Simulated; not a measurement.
How much do the gradients of H₄NF depend on the method?

Cell: a computed structure from the Materials Project (it need not be an observed phase), atoms as given.

Space group P6_3mc (No. 186); a = 4.4077, c = 7.1363 Å, γ = 120.00°.

```
site  Wyckoff  site symmetry       x       y       z
  H1       6c            .m.  0.5379  0.0758  0.9231
  H3       2b            3m.  0.3333  0.6667  0.2286
   N       2b            3m.  0.3333  0.6667  0.3747
   F       2b            3m.  0.3333  0.6667  0.9976
```

One atom of each set is listed.

First run. The numbers come from a DFT calculation (PBE, plane waves and PAW, scalar-relativistic, 420 eV cutoff, Γ-centred 6×6×4 k-points, Fermi–Dirac smearing 0.02 eV).

```tsv
site	V_zz (10²¹ V/m²)	η
H1	2.47	0.00
H3	2.46	0.00
F	-0.056	0.00
```

Second run. The same atoms and settings, except that the functional is r2SCAN and the cutoff is 500 eV.

(1) What does the second run give?

Results:

(1) 

```
site    V_zz     η  change of V_zz
  H1    2.38  0.00           -0.09
  H3    2.37  0.00           -0.09
   F  -0.032  0.00           +0.02
```

The largest change of V_zz is on H1, from 2.47 to 2.38. In per cent, |V_zz| changes by -4 on H (all sites that start above 0.5). Sites with |V_zz| of 0.02 or less aren't listed.

The lattice is static: at room temperature ammonium may turn and average the couplings of its hydrogen.
For the first run: The largest force is 0.3 eV/Å, so the atoms aren't at the calculated equilibrium and relaxing them would move these values.

Run times: of two timed runs behind this (inputs of 12 atoms), the shorter needed 4.5 s of wall time and the longer 9.1 s, on one thread of Intel Xeon 6975P-C (Granite Rapids). Launch command: `dft run input.yaml --threads 1 --pin off --max-ram 2560MiB --backend cpu --events-out ev --progress --plain --runs-dir out`. The hosts were shared, and the program was a development build.
